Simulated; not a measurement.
input.yaml for TiRh

```yaml
crystal:
  lattice:
    - [2.8955276997, 0.0, 0.0]
    - [0.0, 2.8955276997, 0.0]
    - [0.0, 0.0, 3.246324563]
  atoms:
    - { symbol: Ti, position: [0.5, 0.5, 0.5] }
    - { symbol: Rh, position: [0.0, 0.0, 0.0] }
basis:
  ecutwfc: 420
kpoints:
  mp_grid: { grid: [6, 6, 4] }
hamiltonian:
  xc: pbe
scf:
  occupations: { method: gaussian, width: 0.1 }
output:
  forces: false
  stress: false
  eigenvalues: true
```

Command:

```bash
dft run input.yaml --threads 1 --pin off --max-ram 1331MiB --backend cpu --events-out ev --progress --plain --runs-dir out
```

Output, shortened (HF is the Harris–Foulkes energy, dr2 the density residual in eV):

```text
Pseudopotential: Ti, paw, valence charge 12, recommended cutoff 420 eV (normal)
Pseudopotential: Rh, paw, valence charge 17, recommended cutoff 420 eV (normal)
Crystal: 2 atoms, lattice volume = 27.217 Å³
Basis set: ecut = 420 eV, 535 PW (Γ)
Bands: 19, of which v1, the nominal top of the filled ones, is band 15 counted from 1 (14 counted from 0)
Symmetry: 16 space group operations
Space group: P4/mmm (ITA 123), of the structure as read, at distance tolerance 3.0e-5 Å
k-points: 30 of 144
Initial density: superposition of atomic densities, corrected by the library's trained network
SCF iter   1: HF=-8903.875189 eV  Δρ=8.96e-3  dr2=9.85e-3
SCF iter   2: HF=-8903.874722 eV  Δρ=4.70e-3  dr2=3.78e-3
SCF iter   3: HF=-8903.874269 eV  Δρ=3.78e-4  dr2=3.44e-5
SCF iter   4: HF=-8903.874274 eV  Δρ=1.12e-4  dr2=2.92e-6
SCF iter   5: HF=-8903.874273 eV  Δρ=2.40e-5  dr2=1.11e-7
SCF iter   6: F=-8903.874273 eV  HF=-8903.874273 eV  Δρ=3.51e-6  dr2=9.12e-10
SCF 1 converged in 6 iterations: F = -8903.874273 eV  dr2 = 9.12e-10
SCF converged after 6 iterations
Free energy (F): -8903.874273 eV
E sigma→0 (E₀):  -8903.867644 eV
Entropy (-TS):   -0.013258 eV (-6.629 meV/atom)
Fermi energy:    20.711484 eV
```

These settings were drawn at random to show what each does; none of the numbers is a converged property of the crystal.

Of two timed runs behind this (PBE single point; inputs of 2 atoms), the shorter needed 1.7 s of wall time and the longer 2.4 s, on one thread (processor not recorded). The program was a development build.
